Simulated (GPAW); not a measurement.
# SmS (Fm-3m) in GPAW: single point with r2SCAN

Aim: the single point of SmS with r2SCAN.

All numbers are computed with GPAW 26.7.0; they aren't measurements. Logs are shortened: lines on timing, memory, paths and dates and some standing lists are left out, and cuts for length are marked. The log counts tension as positive stress, the text compression.

## (1) The structure

Symmetry: Fm-3m, No. 225, cubic system. Conventional cell: a = 5.880 Å, b = 5.880 Å, c = 5.880 Å, α = 90.00°, β = 90.00°, γ = 90.00°. Around Sm (site symmetry m-3m) lie 6 S at 2.94 Å. S (site symmetry m-3m) is surrounded by 6 Sm at 2.94 Å.

## (2) Single point, r2SCAN, collinear spin, ferromagnetic start

run.py

```python
from ase.dft.bandgap import bandgap
from ase.io import read, write
from ase.units import GPa
from gpaw import GPAW, PW

atoms = read('SmS.cif')
atoms.set_initial_magnetic_moments([6.0, 0.0])

calc = GPAW(mode=PW(600),
            xc='MGGA_X_R2SCAN+MGGA_C_R2SCAN',
            kpts={'size': (6, 6, 6), 'gamma': True},
            occupations={'name': 'fermi-dirac', 'width': 0.05},
            nbands=24,
            maxiter=120,
            txt='gpaw.txt')
atoms.calc = calc
energy = atoms.get_potential_energy()
forces = atoms.get_forces()
stress = atoms.get_stress()
calc.write('gs.gpw')
write('result.traj', atoms)
print(f'Energy: {energy:.6f} eV')
print('Forces (eV/A):')
print(forces.round(4))
print('Stress (GPa):', (stress / GPa).round(3))
print('Moments:', calc.get_magnetic_moments().round(3))
print('Fermi level:', round(calc.get_fermi_level(), 4), 'eV')
print(f'Gap: {bandgap(calc)[0]:.4f} eV, direct: {bandgap(calc, direct=True)[0]:.4f} eV')
```

SmS.cif

```cif
data_SmS
_cell_length_a 4.15778787
_cell_length_b 4.15778787
_cell_length_c 4.15778787
_cell_angle_alpha 60.00000000
_cell_angle_beta 60.00000000
_cell_angle_gamma 60.00000000
_space_group_name_H-M_alt 'P1'
_space_group_name_Hall 'P 1'
_space_group_IT_number 1
loop_
_space_group_symop_operation_xyz
'x,y,z'
loop_
_atom_site_label
_atom_site_type_symbol
_atom_site_symmetry_multiplicity
_atom_site_Wyckoff_symbol
_atom_site_fract_x
_atom_site_fract_y
_atom_site_fract_z
_atom_site_occupancy
Sm1 Sm 1 a 0.5000000000 0.5000000000 0.5000000000 1
S1 S 1 a 0.0000000000 0.0000000000 0.0000000000 1
```

Potentials or basis: GPAW PAW data sets (gpaw-data 1.2.1), pw.

On the command line:

```
> OMP_NUM_THREADS=1 python run.py
```

gpaw.txt:

```text
__  _  _
 | _ |_)|_||  |
 |__||  | ||/\| - 26.7.0

Input parameters:
  mode=PW(ecut=600.0),
  kpts=MonkhorstPack(size=(6, 6, 6), gamma=True),
  maxiter=120,
  nbands=24,
  occupations=Occupations(name='fermi-dirac', width=0.05),
  xc=XC(name='MGGA_X_R2SCAN+MGGA_C_R2SCAN')

Diagonalizing LCAO Hamiltonian
Converting LCAO to pw mode

                   Sm

       S

Atoms  # Å, Bohr magnetons
|   | symbol |        x |        y |        z |    initial magnetic moments |
|---|--------|----------|----------|----------|-----------------------------|
| 0 |     Sm | 4.157788 | 2.400500 | 1.697410 | ( 0.0000,  0.0000,  6.0000) |
| 1 |      S | 0.000000 | 0.000000 | 0.000000 | ( 0.0000,  0.0000,  0.0000) |

Unit cell  # Å
| periodic |        x |        y |        z |  lengths |    angles |
|----------|----------|----------|----------|----------|-----------|
|      yes | 4.157788 | 0.000000 | 0.000000 | 4.157788 | 60.000000 |
|      yes | 2.078894 | 3.600750 | 0.000000 | 4.157788 | 60.000000 |
|      yes | 2.078894 | 1.200250 | 3.394820 | 4.157788 | 60.000000 |

Number of symmetries: 48
Symmetry operations  # r_c * U_cc + t_c -> r_c
|    | kind |            matrix            |
|----|------|------------------------------|
|  0 |  σ   |  1, 0, 0,  1, 0,-1,  1,-1, 0 |
|  1 |  C2  |  1, 0, 0,  1,-1, 0,  1, 0,-1 |
|  2 |  E   |  1, 0, 0,  0, 1, 0,  0, 0, 1 |
|  3 |  σ   |  1, 0, 0,  0, 0, 1,  0, 1, 0 |
|  4 |  C4  |  1, 0,-1,  1, 0, 0,  1,-1, 0 |
|  5 |  S6  |  1, 0,-1,  1,-1, 0,  1, 0, 0 |
|  6 |  σ   |  1, 0,-1,  0, 1,-1,  0, 0,-1 |
|  7 |  C3  |  1, 0,-1,  0, 0,-1,  0, 1,-1 |
|  8 |  S6  |  1,-1, 0,  1, 0, 0,  1, 0,-1 |
|  9 |  C4  |  1,-1, 0,  1, 0,-1,  1, 0, 0 |
| 10 |  C3  |  1,-1, 0,  0,-1, 1,  0,-1, 0 |
| 11 |  σ   |  1,-1, 0,  0,-1, 0,  0,-1, 1 |
| 12 |  σ   |  0, 1, 0,  1, 0, 0,  0, 0, 1 |
| 13 |  C4  |  0, 1, 0,  0, 1,-1, -1, 1, 0 |
| 14 |  C3  |  0, 1, 0,  0, 0, 1,  1, 0, 0 |
| 15 |  S6  |  0, 1, 0, -1, 1, 0,  0, 1,-1 |
| 16 |  C2  |  0, 1,-1,  1, 0,-1,  0, 0,-1 |
| 17 |  σ   |  0, 1,-1,  0, 1, 0, -1, 1, 0 |
| 18 |  S4  |  0, 1,-1,  0, 0,-1,  1, 0,-1 |
| 19 |  C4  |  0, 1,-1, -1, 1, 0,  0, 1, 0 |
| 20 |  C3  |  0, 0, 1,  1, 0, 0,  0, 1, 0 |
| 21 |  σ   |  0, 0, 1,  0, 1, 0,  1, 0, 0 |
| 22 |  S6  |  0, 0, 1,  0,-1, 1, -1, 0, 1 |
| 23 |  C4  |  0, 0, 1, -1, 0, 1,  0,-1, 1 |
| 24 |  S4  |  0, 0,-1,  1, 0,-1,  0, 1,-1 |
| 25 |  C3  |  0, 0,-1,  0, 1,-1,  1, 0,-1 |
| 26 |  C2  |  0, 0,-1,  0,-1, 0, -1, 0, 0 |
| 27 |  S6  |  0, 0,-1, -1, 0, 0,  0,-1, 0 |
| 28 |  S4  |  0,-1, 1,  1,-1, 0,  0,-1, 0 |
| 29 |  C4  |  0,-1, 1,  0, 0, 1, -1, 0, 1 |
| 30 |  C2  |  0,-1, 1,  0,-1, 0,  1,-1, 0 |
| 31 |  σ   |  0,-1, 1, -1, 0, 1,  0, 0, 1 |
| 32 |  C3  |  0,-1, 0,  1,-1, 0,  0,-1, 1 |
| 33 |  S6  |  0,-1, 0,  0, 0,-1, -1, 0, 0 |
| 34 |  S4  |  0,-1, 0,  0,-1, 1,  1,-1, 0 |
| 35 |  C2  |  0,-1, 0, -1, 0, 0,  0, 0,-1 |
| 36 |  C2  | -1, 1, 0,  0, 1, 0,  0, 1,-1 |
| 37 |  S6  | -1, 1, 0,  0, 1,-1,  0, 1, 0 |
| 38 |  S4  | -1, 1, 0, -1, 0, 1, -1, 0, 0 |
| 39 |  C3  | -1, 1, 0, -1, 0, 0, -1, 0, 1 |
| 40 |  S6  | -1, 0, 1,  0, 0, 1,  0,-1, 1 |
| 41 |  C2  | -1, 0, 1,  0,-1, 1,  0, 0, 1 |
| 42 |  C3  | -1, 0, 1, -1, 1, 0, -1, 0, 0 |
| 43 |  S4  | -1, 0, 1, -1, 0, 0, -1, 1, 0 |
| 44 |  C2  | -1, 0, 0,  0, 0,-1,  0,-1, 0 |
| 45 |  i   | -1, 0, 0,  0,-1, 0,  0, 0,-1 |
| 46 |  σ   | -1, 0, 0, -1, 1, 0, -1, 0, 1 |
| 47 |  C2  | -1, 0, 0, -1, 0, 1, -1, 1, 0 |

BZ-sampling:
  Number of BZ points: 216
  Number of IBZ points: 16

  Monkhorst-Pack size: [6, 6, 6]
  Monkhorst-Pack shift: [0.08333333333333333, 0.08333333333333333, 0.08333333333333333]

K-points  # in reciprocal-cell coordinates
|     |                                coordinates |     weight |
|-----|--------------------------------------------|------------|
|   0 | (  0.00000000,   0.00000000,   0.00000000) | 0.00462963 |
|   1 | (  0.16666667,   0.16666667,   0.00000000) | 0.02777778 |
|   2 | (  0.16666667,   0.16666667,   0.16666667) | 0.03703704 |
|   3 | (  0.33333333,   0.16666667,   0.16666667) | 0.05555556 |
|   4 | (  0.33333333,   0.33333333,  -0.33333333) | 0.05555556 |
|   5 | (  0.33333333,   0.33333333,   0.00000000) | 0.02777778 |
|   6 | (  0.33333333,   0.33333333,   0.16666667) | 0.11111111 |
|   7 | (  0.33333333,   0.33333333,   0.33333333) | 0.03703704 |
|   8 | (  0.50000000,   0.33333333,  -0.33333333) | 0.11111111 |
|   9 | (  0.50000000,   0.33333333,  -0.16666667) | 0.05555556 |
| ... |                                            |            |
|  15 | (  0.50000000,   0.50000000,   0.50000000) | 0.01851852 |

Plane wave coefficients: 1714
Cutoff: 600.0 eV

Spin-components: 2 (collinear spins)
Bands:           24
Projectors:      13
Spin-degeneracy: 1
Datatype:        complex128

Parallelization:
  kpt:    1
  domain: 1
  band:   1

Density:
  Valence electrons: 22.0
  Components: 2
  Grid points: [24 24 24]
  Charge: 0.0  # |e|

Potential:
  Grid points: [24 24 24]

species:
  Sm:
    name:    Samarium
    Z:       62.0
    valence: 16
    core:    46
    charge:  0.0  # [|e|]
    compensation charges:
      type: gauss
      rc: 0.35  # [Å]
      lmax: 2
    cutoffs:
      filter: 1.17  # [Å]
      core: 1.94  # [Å]
    projectors
    | kind |    occ | energy [eV] | rcut [Å] |
    |------|--------|-------------|----------|
    |   5s |  2.000 |     -43.270 |    1.164 |
    |   6s |  2.000 |      -3.583 |    1.164 |
    |   5p |  6.000 |     -23.232 |    1.164 |
    |   6p |  0.000 |      -1.208 |    1.164 |
    |   5d |  0.000 |      -1.682 |    1.164 |
    |   4f |  6.000 |      -2.465 |    1.164 |
    |    d |        |      25.529 |    1.164 |
    |    f |        |      24.746 |    1.164 |

    Using partial waves for Sm as LCAO basis

  S:
    name:    Sulfur
    Z:       16.0
    valence: 6
    core:    10
    charge:  0.0  # [|e|]
    compensation charges:
      type: gauss
      rc: 0.24  # [Å]
      lmax: 2
    cutoffs:
      filter: 1.77  # [Å]
      core: 1.66  # [Å]
    projectors
    | kind |    occ | energy [eV] | rcut [Å] |
    |------|--------|-------------|----------|
    |   3s |  2.000 |     -17.254 |    0.974 |
    |   3p |  4.000 |      -7.008 |    0.979 |
    |    s |        |       9.957 |    0.974 |
    |    p |        |      20.203 |    0.979 |
    |    d |        |       0.000 |    0.900 |

    Using partial waves for S as LCAO basis

Reference energy: -294595.389615  # eV

eigensolver:
  PPCG
  Converge bands: occupied
  niter=2

density mixing:
  MSR1-Mixer
  Pratt-step length: 0.05
  Maximum mixing coefficient: 0.75
  Old densities: 10
  SVD Regularization: 0.005
  Good broyden scale: 1.0
  Trust region scale: 1.0
  Backstep threshold: 4.0
  History deletion threshold: 6.0
  Fourier metric: weight=20.0, sigma=0.015

occupation numbers:
  Fermi-Dirac:
    width: 0.0500  # eV

poisson solver:
  ecut: 4800.0  # eV

xc functional:
  name: MGGA_X_R2SCAN+MGGA_C_R2SCAN with 2 nearest neighbor stencil

convergence criteria:
- Maximum [total energy] change in last 3 cyles: 0.0005 eV / valence electron
- Maximum integral of absolute [dens]ity change: 0.0001 electrons / valence electron
- Maximum integral of absolute [eigenst]ate change: 4e-08 eV^2 / valence electron
maximum number of iterations: 120

SCF iterations
|iter     | |      energy | eigst |  dens |  magmom |
|---------|-|-------------|-------|-------|---------|
|iter:   1| |  -43.136827 | +0.31 |       |  +6.0093|
|iter:   2| |  -34.242244 | -0.78 | -0.56 |  +5.9285|
|iter:   3| |  -34.257058 | -1.77 | -1.19 |  +5.9279|
|iter:   4| |  -34.198147 | -1.82 | -1.23 |  +5.9267|
|iter:   5| |  -34.230173 | -2.78 | -1.31 |  +5.9244|
|iter:   6| |  -34.218585 | -2.71 | -1.40 |  +5.9238|
|iter:   7| |  -34.235303 | -2.68 | -1.74 |  +5.9432|
|iter:   8| |  -34.230974 | -4.04 | -1.80 |  +5.9702|
|iter:   9| |  -34.227236c| -3.57 | -1.95 |  +5.9939|
|iter:  10| |  -34.227479c| -4.70 | -2.40 |  +5.9912|
|iter:  11| |  -34.228169c| -4.64 | -2.56 |  +5.9782|
|iter:  12| |  -34.228534c| -5.02 | -3.00 |  +5.9725|
|iter:  13| |  -34.228614c| -6.09 | -3.67 |  +5.9708|
|iter:  14| |  -34.228674c| -6.52 | -3.92 |  +5.9702|
|iter:  15| |  -34.228702c| -7.17 | -4.46c|  +5.9702|
|iter:  16| |  -34.228721c| -7.69c| -4.61c|  +5.9704|

Converged in 16 steps
Energy contributions relative to reference atoms: (reference = -294595.389615)

Energy contributions:
  Kinetic:           4.952747
  Coulomb:          -3.958519
  Zero:             -0.439711
  External:          0.000000
  Xc:              -34.734179
  Entropy:          -0.098119
  Spinorbit:         0.000000
  ----------------------------
  Free energy:     -34.277780
  Extrapolated:    -34.228721

dipole moment: (-26.577795, -15.344697, -10.850339)  # |e|*Ang

Total magnetic moment: (0.000000, 0.000000, 5.970396)

Local magnetic moments
|        x |        y |         z |
|----------|----------|-----------|
| 0.000000 | 0.000000 |  5.583401 |  # Sm   0
| 0.000000 | 0.000000 | -0.074208 |  # S    1

Fermi level: 8.681
Eigenvalues  # (at kpt = [0.000, 0.000, 0.000])
| band index |      eig [eV] | occ [0-1] |      eig [eV] | occ [0-1] |
|------------|---------------|-----------|---------------|-----------|
|          0 |       -32.703 |     1.000 |       -29.530 |     1.000 |
|        ... |               |           |               |           |
|          2 |       -11.684 |     1.000 |        -9.391 |     1.000 |
|          3 |       -11.684 |     1.000 |        -9.391 |     1.000 |
|          4 |        -5.641 |     1.000 |        -5.635 |     1.000 |
|          5 |         5.582 |     1.000 |         5.739 |     1.000 |
|          6 |         5.582 |     1.000 |         5.739 |     1.000 |
|          7 |         5.582 |     1.000 |         5.739 |     1.000 |
[... 8 lines left out ...]
|         16 |         9.768 |     0.000 |        14.017 |     0.000 |
|         17 |         9.768 |     0.000 |        14.017 |     0.000 |
|        ... |               |           |               |           |
|         23 |        21.879 |     0.000 |        22.722 |     0.000 |

No gap
No difference between direct/indirect transitions

Forces  # eV/Ang
|       x |        y |       z |
|---------|----------|---------|
| 0.00000 |  0.00000 | 0.00000 |  # Sm   0
| 0.00000 | -0.00000 | 0.00000 |  # S    1

Stress tensor  # eV/Ang^3
|         x |         y |         z |
|-----------|-----------|-----------|
|  0.006850 | -0.000000 | -0.000000 |
|  0.000000 |  0.006850 | -0.000000 |
| -0.000000 | -0.000000 |  0.006850 |

# Writing to gs.gpw (mode='')
```

It took 2.6 min on 1 thread of Arm Neoverse V1, shared host; peak memory 0.98 GiB.

Results:

| Item | Value |
| --- | --- |
| Free energy | -34.2778 eV |
| Pressure | -1.1 GPa |
| Band gap on the k mesh | none (metal or under the smearing width) |
| Net moment | 5.97 μB per cell |
| Site moments | Sm +5.58; S -0.07 μB |

Caveat: the cutoff is short for stress and forces, so pressures can be off by a GPa or more; one-centre terms of the f shell are cut off; the magnetic or orbital state may not be the lowest; the PAW data sets were made with another functional, which shifts forces and pressure a little; spin-orbit coupling is left out, which moves the levels of the heavy elements; without U or exact exchange the f levels are misplaced, which can close gaps and shift moments and volumes.
